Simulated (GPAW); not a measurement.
# TiO2 (P4_2/mnm) in GPAW: a series of runs

The runs below take TiO2 through relaxation of cell and atoms, with r2SCAN+D3(BJ), PBE.

All numbers are computed with GPAW 26.7.0; they aren't measurements. Logs are shortened: lines on timing, memory, paths and dates and some standing lists are left out, and cuts for length are marked. The log counts tension as positive stress, the text compression.

## Step 1: The structure

The structure is tetragonal, space group P4_2/mnm (No. 136). Conventional cell: a = 4.600 Å, b = 4.600 Å, c = 2.959 Å, α = 90.00°, β = 90.00°, γ = 90.00°. Ti (site symmetry mmm) is surrounded by 6 O at 1.95 to 1.98 Å. Around O (site symmetry m2m) lie 3 Ti at 1.95 to 1.98 Å.

The cell is a database's computed one.

## Step 2: Relaxation of cell and atoms, r2SCAN+D3(BJ)

File run.py:

```python
from ase.calculators.mixing import SumCalculator
from ase.filters import FrechetCellFilter
from ase.io import read, write
from ase.optimize import BFGS
from dftd3.ase import DFTD3
from gpaw import GPAW, PW

atoms = read('TiO2.xyz')

calc = GPAW(mode=PW(800),
            xc='MGGA_X_R2SCAN+MGGA_C_R2SCAN',
            kpts={'size': (4, 4, 6), 'gamma': True},
            occupations={'name': 'fermi-dirac', 'width': 0.05},
            nbands=43,
            convergence={'density': 1e-05, 'energy': 1e-05},
            maxiter=150,
            txt='gpaw.txt')
atoms.calc = SumCalculator([calc, DFTD3(method='r2scan', damping='d3bj')])
opt = BFGS(FrechetCellFilter(atoms), trajectory='relax.traj', logfile='-')
done = opt.run(fmax=0.05, steps=60)
calc.write('gs.gpw')
write('result.traj', atoms)
print('Converged:', done)
print('Cell:', atoms.cell.cellpar().round(4))
print('Volume:', round(atoms.get_volume(), 4))
print(atoms.get_scaled_positions().round(5))
```

File TiO2.xyz:

```xyz
6
Lattice="4.5998373239 0.0000000000 0.0000000000 0.0000000000 4.5998373239 0.0000000000 0.0000000000 0.0000000000 2.9592135600" Properties=species:S:1:pos:R:3 pbc="T T T"
Ti     0.0000000000      0.0000000000      1.4796067800
Ti     2.2999186620      2.2999186620      0.0000000000
O      1.3998285662      1.3998285662      1.4796067800
O      0.9000900958      3.6997472281      0.0000000000
O      3.6997472281      0.9000900958      0.0000000000
O      3.2000087577      3.2000087577      1.4796067800
```

Potentials or basis: GPAW PAW data sets (gpaw-data 1.2.1), pw.

The run is started by

```bash
OMP_NUM_THREADS=1 python run.py
```

gpaw.txt:

```text
__  _  _
 | _ |_)|_||  |
 |__||  | ||/\| - 26.7.0

Input parameters:
  mode=PW(ecut=800.0),
  convergence={'density': 1e-05, 'energy': 1e-05},
  kpts=MonkhorstPack(size=(4, 4, 6), gamma=True),
  maxiter=150,
  nbands=43,
  occupations=Occupations(name='fermi-dirac', width=0.05),
  xc=XC(name='MGGA_X_R2SCAN+MGGA_C_R2SCAN')

Diagonalizing LCAO Hamiltonian
Converting LCAO to pw mode
    .----------.
   /|          |
  / |          |
 *  |      O   |
 |  .O---------.
 Ti/  O Ti    /
 |/       O  /
 *----------*

Atoms  # Å, Bohr magnetons
|   | symbol |        x |        y |        z |    initial magnetic moments |
|---|--------|----------|----------|----------|-----------------------------|
| 0 |     Ti | 0.000000 | 0.000000 | 1.479607 | ( 0.0000,  0.0000,  0.0000) |
| 1 |     Ti | 2.299919 | 2.299919 | 0.000000 | ( 0.0000,  0.0000,  0.0000) |
| 2 |      O | 1.399829 | 1.399829 | 1.479607 | ( 0.0000,  0.0000,  0.0000) |
| 3 |      O | 0.900090 | 3.699747 | 0.000000 | ( 0.0000,  0.0000,  0.0000) |
| 4 |      O | 3.699747 | 0.900090 | 0.000000 | ( 0.0000,  0.0000,  0.0000) |
| 5 |      O | 3.200009 | 3.200009 | 1.479607 | ( 0.0000,  0.0000,  0.0000) |

Unit cell  # Å
| periodic |        x |        y |        z |  lengths |    angles |
|----------|----------|----------|----------|----------|-----------|
|      yes | 4.599837 | 0.000000 | 0.000000 | 4.599837 | 90.000000 |
|      yes | 0.000000 | 4.599837 | 0.000000 | 4.599837 | 90.000000 |
|      yes | 0.000000 | 0.000000 | 2.959214 | 2.959214 | 90.000000 |

Number of symmetries: 8
Symmetry operations  # r_c * U_cc + t_c -> r_c
|   | kind |            matrix            |
|---|------|------------------------------|
| 0 |  E   |  1, 0, 0,  0, 1, 0,  0, 0, 1 |
| 1 |  σ   |  1, 0, 0,  0, 1, 0,  0, 0,-1 |
| 2 |  σ   |  0, 1, 0,  1, 0, 0,  0, 0, 1 |
| 3 |  C2  |  0, 1, 0,  1, 0, 0,  0, 0,-1 |
| 4 |  σ   |  0,-1, 0, -1, 0, 0,  0, 0, 1 |
| 5 |  C2  |  0,-1, 0, -1, 0, 0,  0, 0,-1 |
| 6 |  C2  | -1, 0, 0,  0,-1, 0,  0, 0, 1 |
| 7 |  i   | -1, 0, 0,  0,-1, 0,  0, 0,-1 |

BZ-sampling:
  Number of BZ points: 96
  Number of IBZ points: 28

  Monkhorst-Pack size: [4, 4, 6]
  Monkhorst-Pack shift: [0.125, 0.125, 0.08333333333333333]

K-points  # in reciprocal-cell coordinates
|     |                                coordinates |     weight |
|-----|--------------------------------------------|------------|
|   0 | (  0.00000000,   0.00000000,   0.00000000) | 0.01041667 |
|   1 | (  0.00000000,   0.00000000,   0.16666667) | 0.02083333 |
|   2 | (  0.00000000,   0.00000000,   0.33333333) | 0.02083333 |
|   3 | (  0.00000000,   0.00000000,   0.50000000) | 0.01041667 |
|   4 | (  0.25000000,  -0.25000000,   0.00000000) | 0.02083333 |
|   5 | (  0.25000000,  -0.25000000,   0.16666667) | 0.04166667 |
|   6 | (  0.25000000,  -0.25000000,   0.33333333) | 0.04166667 |
|   7 | (  0.25000000,  -0.25000000,   0.50000000) | 0.02083333 |
|   8 | (  0.25000000,   0.00000000,   0.00000000) | 0.04166667 |
|   9 | (  0.25000000,   0.00000000,   0.16666667) | 0.08333333 |
| ... |                                            |            |
|  27 | (  0.50000000,   0.50000000,   0.50000000) | 0.01041667 |
[... 169 lines left out ...]
Gap: 2.218 eV
Transition (v -> c):
  (s=0, k=0, n=23, [0.00, 0.00, 0.00]) -> (s=0, k=0, n=24, [0.00, 0.00, 0.00])
No difference between direct/indirect transitions

Stress tensor  # eV/Ang^3
|         x |         y |         z |
|-----------|-----------|-----------|
| -0.002980 |  0.000000 |  0.000000 |
|  0.000000 | -0.002980 |  0.000000 |
|  0.000000 |  0.000000 | -0.003796 |

Forces  # eV/Ang
|        x |        y |       z |
|----------|----------|---------|
|  0.00000 | -0.00000 | 0.00000 |  # Ti   0
| -0.00000 |  0.00000 | 0.00000 |  # Ti   1
|  0.01164 |  0.01164 | 0.00000 |  # O    2
| -0.01165 |  0.01165 | 0.00000 |  # O    3
|  0.01165 | -0.01165 | 0.00000 |  # O    4
| -0.01164 | -0.01164 | 0.00000 |  # O    5

Interpolating wave functions to new cell

                 O
            O
       Ti   O
              Ti
                 O

Atoms  # Å, Bohr magnetons
|   | symbol |         x |         y |        z |    initial magnetic moments |
|---|--------|-----------|-----------|----------|-----------------------------|
| 0 |     Ti | -0.000000 | -0.000000 | 1.479328 | ( 0.0000,  0.0000,  0.0000) |
| 1 |     Ti |  2.299451 |  2.299451 | 0.000000 | ( 0.0000,  0.0000,  0.0000) |
| 2 |      O |  1.399718 |  1.399718 | 1.479328 | ( 0.0000,  0.0000,  0.0000) |
| 3 |      O |  0.899733 |  3.699170 | 0.000000 | ( 0.0000,  0.0000,  0.0000) |
| 4 |      O |  3.699170 |  0.899733 | 0.000000 | ( 0.0000,  0.0000,  0.0000) |
| 5 |      O |  3.199185 |  3.199185 | 1.479328 | ( 0.0000,  0.0000,  0.0000) |

Unit cell  # Å
| periodic |         x |         y |        z |  lengths |    angles |
|----------|-----------|-----------|----------|----------|-----------|
|      yes |  4.598903 | -0.000000 | 0.000000 | 4.598903 | 90.000000 |
|      yes | -0.000000 |  4.598903 | 0.000000 | 4.598903 | 90.000000 |
|      yes |  0.000000 |  0.000000 | 2.958657 | 2.958657 | 90.000000 |

Number of symmetries: 8
Symmetry operations  # r_c * U_cc + t_c -> r_c
|   | kind |            matrix            |
|---|------|------------------------------|
| 0 |  E   |  1, 0, 0,  0, 1, 0,  0, 0, 1 |
| 1 |  σ   |  1, 0, 0,  0, 1, 0,  0, 0,-1 |
| 2 |  σ   |  0, 1, 0,  1, 0, 0,  0, 0, 1 |
| 3 |  C2  |  0, 1, 0,  1, 0, 0,  0, 0,-1 |
| 4 |  σ   |  0,-1, 0, -1, 0, 0,  0, 0, 1 |
| 5 |  C2  |  0,-1, 0, -1, 0, 0,  0, 0,-1 |
| 6 |  C2  | -1, 0, 0,  0,-1, 0,  0, 0, 1 |
| 7 |  i   | -1, 0, 0,  0,-1, 0,  0, 0,-1 |

BZ-sampling:
  Number of BZ points: 96
  Number of IBZ points: 28

  Monkhorst-Pack size: [4, 4, 6]
  Monkhorst-Pack shift: [0.125, 0.125, 0.08333333333333333]

K-points  # in reciprocal-cell coordinates
|     |                                coordinates |     weight |
|-----|--------------------------------------------|------------|
|   0 | (  0.00000000,   0.00000000,   0.00000000) | 0.01041667 |
|   1 | (  0.00000000,   0.00000000,   0.16666667) | 0.02083333 |
|   2 | (  0.00000000,   0.00000000,   0.33333333) | 0.02083333 |
|   3 | (  0.00000000,   0.00000000,   0.50000000) | 0.01041667 |
|   4 | (  0.25000000,  -0.25000000,   0.00000000) | 0.02083333 |
|   5 | (  0.25000000,  -0.25000000,   0.16666667) | 0.04166667 |
|   6 | (  0.25000000,  -0.25000000,   0.33333333) | 0.04166667 |
|   7 | (  0.25000000,  -0.25000000,   0.50000000) | 0.02083333 |
|   8 | (  0.25000000,   0.00000000,   0.00000000) | 0.04166667 |
|   9 | (  0.25000000,   0.00000000,   0.16666667) | 0.08333333 |
| ... |                                            |            |
|  27 | (  0.50000000,   0.50000000,   0.50000000) | 0.01041667 |
[... 170 lines left out ...]
Gap: 2.221 eV
Transition (v -> c):
  (s=0, k=0, n=23, [0.00, 0.00, 0.00]) -> (s=0, k=0, n=24, [0.00, 0.00, 0.00])
No difference between direct/indirect transitions

Stress tensor  # eV/Ang^3
|         x |         y |         z |
|-----------|-----------|-----------|
| -0.004022 | -0.000000 |  0.000000 |
| -0.000000 | -0.004022 |  0.000000 |
|  0.000000 |  0.000000 | -0.005035 |

Forces  # eV/Ang
|        x |        y |       z |
|----------|----------|---------|
| -0.00000 |  0.00000 | 0.00000 |  # Ti   0
|  0.00000 |  0.00000 | 0.00000 |  # Ti   1
|  0.00403 |  0.00403 | 0.00000 |  # O    2
| -0.00400 |  0.00400 | 0.00000 |  # O    3
|  0.00400 | -0.00400 | 0.00000 |  # O    4
| -0.00403 | -0.00403 | 0.00000 |  # O    5

Interpolating wave functions to new cell

                 O
            O
       Ti   O
              Ti
                 O

Atoms  # Å, Bohr magnetons
|   | symbol |         x |         y |        z |    initial magnetic moments |
|---|--------|-----------|-----------|----------|-----------------------------|
| 0 |     Ti | -0.000000 | -0.000000 | 1.477774 | ( 0.0000,  0.0000,  0.0000) |
| 1 |     Ti |  2.296739 |  2.296739 | 0.000000 | ( 0.0000,  0.0000,  0.0000) |
| 2 |      O |  1.398548 |  1.398548 | 1.477774 | ( 0.0000,  0.0000,  0.0000) |
| 3 |      O |  0.898194 |  3.695284 | 0.000000 | ( 0.0000,  0.0000,  0.0000) |
| 4 |      O |  3.695284 |  0.898194 | 0.000000 | ( 0.0000,  0.0000,  0.0000) |
| 5 |      O |  3.194931 |  3.194931 | 1.477774 | ( 0.0000,  0.0000,  0.0000) |

Unit cell  # Å
| periodic |         x |         y |         z |  lengths |    angles |
|----------|-----------|-----------|-----------|----------|-----------|
|      yes |  4.593478 | -0.000000 | -0.000000 | 4.593478 | 90.000000 |
|      yes | -0.000000 |  4.593478 |  0.000000 | 4.593478 | 90.000000 |
|      yes |  0.000000 | -0.000000 |  2.955547 | 2.955547 | 90.000000 |

Number of symmetries: 8
Symmetry operations  # r_c * U_cc + t_c -> r_c
|   | kind |            matrix            |
|---|------|------------------------------|
| 0 |  E   |  1, 0, 0,  0, 1, 0,  0, 0, 1 |
| 1 |  σ   |  1, 0, 0,  0, 1, 0,  0, 0,-1 |
| 2 |  σ   |  0, 1, 0,  1, 0, 0,  0, 0, 1 |
| 3 |  C2  |  0, 1, 0,  1, 0, 0,  0, 0,-1 |
| 4 |  σ   |  0,-1, 0, -1, 0, 0,  0, 0, 1 |
| 5 |  C2  |  0,-1, 0, -1, 0, 0,  0, 0,-1 |
| 6 |  C2  | -1, 0, 0,  0,-1, 0,  0, 0, 1 |
| 7 |  i   | -1, 0, 0,  0,-1, 0,  0, 0,-1 |

BZ-sampling:
  Number of BZ points: 96
  Number of IBZ points: 28

  Monkhorst-Pack size: [4, 4, 6]
  Monkhorst-Pack shift: [0.125, 0.125, 0.08333333333333333]

K-points  # in reciprocal-cell coordinates
|     |                                coordinates |     weight |
|-----|--------------------------------------------|------------|
|   0 | (  0.00000000,   0.00000000,   0.00000000) | 0.01041667 |
|   1 | (  0.00000000,   0.00000000,   0.16666667) | 0.02083333 |
|   2 | (  0.00000000,   0.00000000,   0.33333333) | 0.02083333 |
|   3 | (  0.00000000,   0.00000000,   0.50000000) | 0.01041667 |
|   4 | (  0.25000000,  -0.25000000,   0.00000000) | 0.02083333 |
|   5 | (  0.25000000,  -0.25000000,   0.16666667) | 0.04166667 |
|   6 | (  0.25000000,  -0.25000000,   0.33333333) | 0.04166667 |
|   7 | (  0.25000000,  -0.25000000,   0.50000000) | 0.02083333 |
|   8 | (  0.25000000,   0.00000000,   0.00000000) | 0.04166667 |
|   9 | (  0.25000000,   0.00000000,   0.16666667) | 0.08333333 |
| ... |                                            |            |
|  27 | (  0.50000000,   0.50000000,   0.50000000) | 0.01041667 |
[... 169 lines left out ...]
Gap: 2.234 eV
Transition (v -> c):
  (s=0, k=0, n=23, [0.00, 0.00, 0.00]) -> (s=0, k=0, n=24, [0.00, 0.00, 0.00])
No difference between direct/indirect transitions

Stress tensor  # eV/Ang^3
|         x |         y |         z |
|-----------|-----------|-----------|
| -0.009254 |  0.000000 |  0.000000 |
|  0.000000 | -0.009254 |  0.000000 |
|  0.000000 |  0.000000 | -0.011522 |

Forces  # eV/Ang
|        x |        y |       z |
|----------|----------|---------|
|  0.00000 | -0.00000 | 0.00000 |  # Ti   0
|  0.00000 | -0.00000 | 0.00000 |  # Ti   1
| -0.01837 | -0.01837 | 0.00000 |  # O    2
|  0.01828 | -0.01828 | 0.00000 |  # O    3
| -0.01828 |  0.01828 | 0.00000 |  # O    4
|  0.01837 |  0.01837 | 0.00000 |  # O    5

# Writing to gs.gpw (mode='')
```

Wall time 11 min (1 thread of Arm Neoverse V1, shared host); peak memory 0.59 GiB.

Results:

```
Free energy                            : -68.1151 eV
Relaxed volume                         : 10.39 Å³/atom
Relaxed cell                           : a = 4.593 Å, b = 4.593 Å, c = 2.956 Å, α = 90.00°, β = 90.00°, γ = 90.00°
Space group after relaxing (to 0.05 Å) : P4_2/mnm (No. 136)
Energy gained by relaxing              : 0.0 meV/atom
Ionic steps                            : 3
Pressure after relaxing                : -0.2 GPa
Largest force after relaxing           : 0.025 eV/Å
Band gap on the k mesh                 : 2.23 eV, direct
Dispersion energy per atom             : -0.117 eV
```

Forces in eV/Å, atoms in the order of the input:
```
Ti   0.000  0.000  0.000
Ti   0.000  0.000  0.000
O   -0.018 -0.018  0.000
O    0.018 -0.018  0.000
O   -0.018  0.018  0.000
O    0.018  0.018  0.000
```

Stress tensor (GPa, compression positive):
```
-0.32  0.00  0.00
 0.00 -0.32  0.00
 0.00  0.00  0.01
```

Step by step:
```
step  energy change (eV)  largest force (eV/Å)  pressure (GPa)  volume (Å³)
   1              0.0000                0.0173           -1.28        62.61
   2              0.0000                0.0065           -1.10        62.58
   3             -0.0003                0.0252           -0.21        62.36
```

Final structure:
```yaml
crystal:
  lattice:
    - [4.59348, 0.00000, 0.00000]
    - [0.00000, 4.59348, 0.00000]
    - [0.00000, 0.00000, 2.95555]
  atoms:
    - { symbol: Ti, position: [0.00000, 0.00000, 0.50000] }
    - { symbol: Ti, position: [0.50000, 0.50000, 0.00000] }
    - { symbol: O, position: [0.30446, 0.30446, 0.50000] }
    - { symbol: O, position: [0.19554, 0.80446, 0.00000] }
    - { symbol: O, position: [0.80446, 0.19554, 0.00000] }
    - { symbol: O, position: [0.69554, 0.69554, 0.50000] }
```

Caveat: the k mesh is coarse; the real-space grid changes only in steps as the cell moves; the PAW data sets were made with another functional, which shifts forces and pressure a little.

## Step 3: Relaxation of cell and atoms, PBE, target pressure 5 GPa, at which the enthalpy is minimised

File run.py:

```python
from ase.filters import FrechetCellFilter
from ase.io import read, write
from ase.optimize import BFGS
from ase.units import GPa
from gpaw import GPAW, PW

atoms = read('TiO2.xyz')

calc = GPAW(mode=PW(800),
            xc='PBE',
            kpts={'size': (4, 4, 6), 'gamma': True},
            occupations={'name': 'fermi-dirac', 'width': 0.05},
            nbands=43,
            convergence={'density': 1e-06, 'energy': 1e-06, 'eigenstates': 1e-10},
            maxiter=150,
            txt='gpaw.txt')
atoms.calc = calc
opt = BFGS(FrechetCellFilter(atoms, scalar_pressure=5 * GPa), trajectory='relax.traj', logfile='-')
done = opt.run(fmax=0.01, steps=60)
calc.write('gs.gpw')
write('result.traj', atoms)
print('Converged:', done)
print('Cell:', atoms.cell.cellpar().round(4))
print('Volume:', round(atoms.get_volume(), 4))
print(atoms.get_scaled_positions().round(5))
```

TiO2.xyz is that of step 2.

Potentials or basis: GPAW PAW data sets (gpaw-data 1.2.1), pw.

The run is started by

```bash
OMP_NUM_THREADS=1 python run.py
```

Wall time 5.7 min (1 thread of Arm Neoverse V1, shared host); peak memory 0.35 GiB.

The run converged. Its results:

```
Free energy                                            : -52.2491 eV
Relaxed volume                                         : 10.45 Å³/atom
Relaxed cell                                           : a = 4.603 Å, b = 4.603 Å, c = 2.959 Å, α = 90.00°, β = 90.00°, γ = 90.00°
Space group after relaxing (to 0.05 Å)                 : P4_2/mnm (No. 136)
Energy change on relaxing (the enthalpy is what falls) : -0.6 meV/atom
Ionic steps                                            : 6
Pressure after relaxing                                : 4.9 GPa
Band gap on the k mesh                                 : 1.86 eV, direct
```

Stress tensor (GPa, compression positive):
```
4.98 0.00 0.00
0.00 4.98 0.00
0.00 0.00 4.85
```

Step by step:
```tsv
step	energy change (eV)	largest force (eV/Å)	pressure (GPa)	volume (Å³)
1	0.0000	0.0283	5.34	62.61
2	-0.0004	0.0192	5.28	62.62
3	-0.0016	0.0054	5.11	62.65
4	-0.0018	0.0061	5.08	62.66
5	-0.0032	0.0039	4.95	62.70
6	-0.0034	0.0004	4.94	62.71
```

Final structure:
```yaml
crystal:
  lattice:
    - [4.60342, 0.00000, 0.00000]
    - [0.00000, 4.60342, 0.00000]
    - [0.00000, 0.00000, 2.95910]
  atoms:
    - { symbol: Ti, position: [0.00000, 0.00000, 0.50000] }
    - { symbol: Ti, position: [0.50000, 0.50000, 0.00000] }
    - { symbol: O, position: [0.30415, 0.30415, 0.50000] }
    - { symbol: O, position: [0.19585, 0.80415, 0.00000] }
    - { symbol: O, position: [0.80415, 0.19585, 0.00000] }
    - { symbol: O, position: [0.69585, 0.69585, 0.50000] }
```

Levels at points of the mesh, in eV from the valence-band top:
```
           k point  band 21  band 22  band 23  band 24  band 25  band 26  band 27  band 28
(0.00, 0.00, 0.00)    -0.71    -0.46    -0.46     0.00     1.86     2.15     2.40     2.50
(0.00, 0.00, 0.50)    -2.36    -2.36    -1.43    -1.43     2.97     2.97     3.18     3.18
(0.50, 0.00, 0.00)    -1.64    -1.64    -0.74    -0.74     2.52     2.52     3.02     3.02
(0.50, 0.00, 0.50)    -2.03    -2.03    -1.04    -1.04     1.91     1.91     3.20     3.20
(0.50, 0.50, 0.00)    -1.31    -1.31    -1.08    -1.08     1.90     1.90     2.52     2.52
(0.50, 0.50, 0.50)    -1.29    -1.29    -0.67    -0.67     2.60     2.60     3.20     3.20
```

Caveat: the k mesh is coarse; the real-space grid changes only in steps as the cell moves. A k mesh can miss the band edges.
